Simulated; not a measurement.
Start of a relaxation, 1 HCl a cell, flat, over a hollow N-Al site (AlN, P6_3mc (No. 186), (0 0 1) face):

```xyz
34
Lattice="6.2188 0.0000 0.0000 -3.1094 5.3857 0.0000 0.0000 0.0000 26.0562" Properties=species:S:1:pos:R:3 pbc="T T T"
N     0.0000    1.7952    8.0000
N    -1.5547    4.4881    8.0000
N     3.1094    1.7952    8.0000
N     1.5547    4.4881    8.0000
Al    1.5547    0.8976    8.5881
Al    0.0000    3.5904    8.5881
Al    4.6641    0.8976    8.5881
Al    3.1094    3.5904    8.5881
N     1.5547    0.8976   10.4894
N     0.0000    3.5904   10.4894
N     4.6641    0.8976   10.4894
N     3.1094    3.5904   10.4894
Al    0.0000    1.7952   11.0775
Al   -1.5547    4.4881   11.0775
Al    3.1094    1.7952   11.0775
Al    1.5547    4.4881   11.0775
N     0.0000    1.7952   13.0322
N    -1.5547    4.4881   13.0322
N     3.1094    1.7952   13.0322
N     1.5547    4.4881   13.0322
Al    1.5547    0.8976   13.5174
Al    0.0000    3.5904   13.5174
Al    4.6641    0.8976   13.5174
Al    3.1094    3.5904   13.5174
N     1.5547    0.8976   15.4978
N     0.0000    3.5904   15.4978
N     4.6641    0.8976   15.4978
N     3.1094    3.5904   15.4978
Al    0.0000    1.7952   16.0146
Al   -1.5547    4.4881   16.0146
Al    3.1094    1.7952   16.0146
Al    1.5547    4.4881   16.0146
Cl    0.9860   -0.8207   19.3146
H     0.0000    0.0000   19.3146
```

Computed with DFT PBE+D3(BJ), scalar-relativistic, plane waves, PAW. Plane waves to 420 eV, a k mesh through Γ of 3×3×1 on the computed 34-atom cell and Gaussian smearing (0.05 eV); no spin polarisation. The cell repeats along c with a dipole correction in the vacuum.

Atoms 1, 2, 3, 4, 5, 6, 7, 8, 9, 10, 11, 12, 13, 14, 15, 16 (counted from 1) are held. The cell is fixed. Force threshold 0.04 eV/Å.

```tsv
step	E − E_final (eV)	largest force (eV/Å)
1	4.357	0.588
2	4.244	0.467
3	4.123	0.447
4	3.997	0.567
5	3.862	0.716
6	3.709	0.899
7	3.534	1.110
8	3.331	1.373
9	3.086	1.679
10	2.786	1.719
11	2.363	1.872
12	1.709	1.571
13	0.997	0.904
14	0.577	0.465
15	0.366	0.464
16	0.231	0.403
17	0.140	0.324
18	0.066	0.222
19	0.019	0.119
20	0.001	0.055
21	0.002	0.118
22	0.000	0.011
```

Q: What is the final structure?

A:
```yaml
crystal:
  lattice:
    - [6.21883, 0.00000, 0.00000]
    - [-3.10942, 5.38567, 0.00000]
    - [0.00000, 0.00000, 26.05625]
  atoms:
    - { symbol: N, position: [0.16667, 0.33333, 0.30703] }
    - { symbol: N, position: [0.16667, 0.83333, 0.30703] }
    - { symbol: N, position: [0.66667, 0.33333, 0.30703] }
    - { symbol: N, position: [0.66667, 0.83333, 0.30703] }
    - { symbol: Al, position: [0.33333, 0.16667, 0.32960] }
    - { symbol: Al, position: [0.33333, 0.66667, 0.32960] }
    - { symbol: Al, position: [0.83333, 0.16667, 0.32960] }
    - { symbol: Al, position: [0.83333, 0.66667, 0.32960] }
    - { symbol: N, position: [0.33333, 0.16667, 0.40257] }
    - { symbol: N, position: [0.33333, 0.66667, 0.40257] }
    - { symbol: N, position: [0.83333, 0.16667, 0.40257] }
    - { symbol: N, position: [0.83333, 0.66667, 0.40257] }
    - { symbol: Al, position: [0.16667, 0.33333, 0.42514] }
    - { symbol: Al, position: [0.16667, 0.83333, 0.42514] }
    - { symbol: Al, position: [0.66667, 0.33333, 0.42514] }
    - { symbol: Al, position: [0.66667, 0.83333, 0.42514] }
    - { symbol: N, position: [0.16810, 0.33359, 0.49879] }
    - { symbol: N, position: [0.16785, 0.83346, 0.49892] }
    - { symbol: N, position: [0.66531, 0.33193, 0.50325] }
    - { symbol: N, position: [0.66527, 0.83254, 0.50319] }
    - { symbol: Al, position: [0.32465, 0.16209, 0.51958] }
    - { symbol: Al, position: [0.32472, 0.66160, 0.51960] }
    - { symbol: Al, position: [0.84152, 0.17026, 0.51804] }
    - { symbol: Al, position: [0.84039, 0.66984, 0.51763] }
    - { symbol: N, position: [0.32768, 0.16288, 0.59398] }
    - { symbol: N, position: [0.32768, 0.66304, 0.59401] }
    - { symbol: N, position: [0.84018, 0.16945, 0.59456] }
    - { symbol: N, position: [0.83856, 0.66872, 0.59400] }
    - { symbol: Al, position: [0.17118, 0.33467, 0.62217] }
    - { symbol: Al, position: [0.16986, 0.83407, 0.61909] }
    - { symbol: Al, position: [0.66426, 0.33104, 0.59881] }
    - { symbol: Al, position: [0.66422, 0.83198, 0.59895] }
    - { symbol: Cl, position: [0.16201, 0.82867, 0.70084] }
    - { symbol: H, position: [0.17603, 0.33566, 0.68281] }
```

The end is the local minimum or symmetric point that this start leads to.

Cost: 1 run of about 35 core-minutes, on Arm Neoverse V1 (shared hosts).